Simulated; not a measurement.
LaSe: pressure against volume, fitted

```
CELL_PARAMETERS angstrom
0.00000 3.02400 3.02400
3.02400 0.00000 3.02400
3.02400 3.02400 0.00000
ATOMIC_POSITIONS crystal
La 0.00000 0.00000 0.00000
Se 0.50000 0.50000 0.50000
```

Atom numbers follow the list: La1, Se2.

The cell is COD entry 1537354, as deposited and not checked against the literature; nothing was relaxed.

Spin–orbit coupling is left out, though it moves levels of the heavy atoms by tenths of an eV or more.

The calculation used an electronic-structure code, DFT, PBEsol, all-electron LAPW, scalar-relativistic.

Sampling and basis: a Γ-centred 7×7×7 k mesh, Fermi–Dirac smearing of 0.02 eV, basis error target 0.25 meV/atom, no spin polarisation.

The cell is scaled evenly. Fractional coordinates are held (clamped ions).

```tsv
V (Å³/atom)	P (GPa)
26.547	2.25
27.100	0.54
27.377	-0.25
27.653	-0.99
27.930	-1.70
28.206	-2.36
28.759	-3.59
29.312	-4.68
```

Fit a third-order Birch–Murnaghan curve to the pressures.

P = (3B0/2)(y^(7/2) − y^(5/2))[1 + (3/4)(B0′ − 4)(y − 1)] with y = (V0/V)^(2/3) fits within 0.01 GPa for V0 = 27.288 Å³/atom, B0 = 76.9 GPa and B0′ = 4.53.

Predict the pressure at the withheld volume, 25.994 Å³/atom.

There y = 1.0329, so the fit gives 4.17 GPa; the run gave 4.17 GPa.

Cost: 9 timed runs behind this (inputs of 2 atoms) took 6.4 to 24 s of wall time each (median 14 s), on one thread of Arm Neoverse V1 or Intel Xeon 6975P-C (Granite Rapids). Launch command: `dft run input.yaml --threads 1 --pin off --max-ram 3072MiB --backend cpu --events-out ev --progress --plain --runs-dir out`. The hosts were shared with other jobs. The program was a development build.
